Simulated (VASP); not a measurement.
A calculation with VASP 6.6.1 of SnP (native input, structure from a POSCAR):

The input INCAR:

```
SYSTEM = SnP
PREC = Accurate
ENCUT = 520
EDIFF = 1E-6
ISMEAR = 0
SIGMA = 0.02
LREAL = .FALSE.
LASPH = .TRUE.
NELM = 80
ALGO = Normal
ISIF = 2
LWAVE = .FALSE.
LCHARG = .FALSE.
NBANDS = 16
```

KPOINTS

```
Automatic mesh
0
G
  8 8 8
  0 0 0
```

POSCAR

```
SnP
3.9306
    0.000000000000      0.707102311937      0.707102311937
    0.707102311937      0.000000000000      0.707102311937
    0.707102311937      0.707102311937      0.000000000000
Sn P
1 1
Direct
    0.5000000000      0.5000000000      0.5000000000
    0.0000000000      0.0000000000      0.0000000000
```

Potentials or basis: VASP PAW LDA potentials, release 64 (Sn_d, P).

Command:

```bash
$ cat potpaw_LDA.64/Sn_d/POTCAR potpaw_LDA.64/P/POTCAR > POTCAR
$ mpirun -np 1 vasp_std > vasp.out
```

The cell comes from a database or a generator and needn't be the stable form of this composition.

Write the same calculation in another form: ASE script, structure typed inline.

As run:

run.py

```python
from ase import Atoms
from ase.calculators.vasp import Vasp
from ase.dft.bandgap import bandgap

atoms = Atoms(
    ['Sn', 'P'],
    cell=[[0.0, 2.7793363473, 2.7793363473], [2.7793363473, 0.0, 2.7793363473], [2.7793363473, 2.7793363473, 0.0]],
    scaled_positions=[[0.5, 0.5, 0.5], [0.0, 0.0, 0.0]],
    pbc=True,
)
calc = Vasp(
    directory='calc',
    xc='lda',
    pp='LDA',
    setups='recommended',
    prec='Accurate',
    encut=520,
    ediff=1e-07,
    ismear=0,
    sigma=0.02,
    lreal=False,
    lasph=True,
    nelm=60,
    algo='Normal',
    isif=2,
    lwave=False,
    lcharg=True,
    lelf=True,
    lvhar=True,
    kpts=[8, 8, 8],
    gamma=True,
)
atoms.calc = calc

print('energy (eV):', atoms.get_potential_energy())
print('free energy (eV):', atoms.get_potential_energy(force_consistent=True))
print('forces (eV/A):')
print(atoms.get_forces())
print('stress (eV/A^3, Voigt):', atoms.get_stress())
print('Fermi level (eV):', calc.get_fermi_level())
gap, top, bottom = bandgap(calc)
print('band gap (eV):', gap, 'from (spin, k, band)', top, 'to', bottom)
```

Potentials or basis: VASP PAW LDA potentials, release 64 (Sn_d, P).

Launch:

```console
$ python run.py
```

Both were run:

|  | native input, structure from a POSCAR | ASE script, structure typed inline |
| --- | --- | --- |
| Pressure | -3.5 GPa | -3.5 GPa |
| Band gap on the k mesh | none (metal or under the smearing width) | none (metal or under the smearing width) |

Keys that steer only the numerical path or the files written may differ.

Time and hardware: of two timed runs behind this (LDA single point; inputs of 2 atoms), the shorter needed 7.7 s of wall time and the longer 10 s, on one MPI rank of AMD EPYC 9R45 (Zen 5). The hosts were shared with other jobs.
